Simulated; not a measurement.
## CrN: equation of state with LDA

CrN:

```xyz
2
Lattice="2.6718 0.0000 0.0000 -1.3359 2.3138 0.0000 0.0000 0.0000 2.5789" Properties=species:S:1:pos:R:3 pbc="T T T"
Cr    1.3359    0.7713    1.2895
N     0.0000    1.5426    0.0000
```

The cell comes from a database or a generator and needn't be the stable form of this composition.

```yaml
Program: an electronic-structure code
Task: equation of state
Functional: LDA
Potentials_or_basis: built-in PAW
Cutoff: 420 eV
Density_cutoff: 1680 eV
k_mesh: 11 × 11 × 10
Occupations: fermi-dirac, width 0.05 eV
Spin: collinear spin, ferromagnetic start
Starting_moments: "[3.0, 0.0] μB"
```

```json
{
 "Equilibrium volume": "7.63 Å³/atom",
 "Bulk modulus at fixed shape and positions": "418 GPa",
 "Pressure derivative of the bulk modulus": "4.4"
}
```

Energy against volume, from the lowest point:
| volume (Å³/atom) | energy (meV/atom) |
| --- | --- |
| 7.493 | 3.22 |
| 7.653 | 0.00 |
| 7.812 | 5.36 |
| 7.972 | 18.38 |
| 8.131 | 38.19 |
| 8.290 | 64.13 |
| 8.450 | 95.55 |

All runs of the series together: 34 s on 2 threads of Arm Neoverse V1, on a shared host.

Caveat: the cell was scaled at fixed shape and fractional positions, which overstates the stiffness of a crystal with free parameters, most of all of layers and chains.
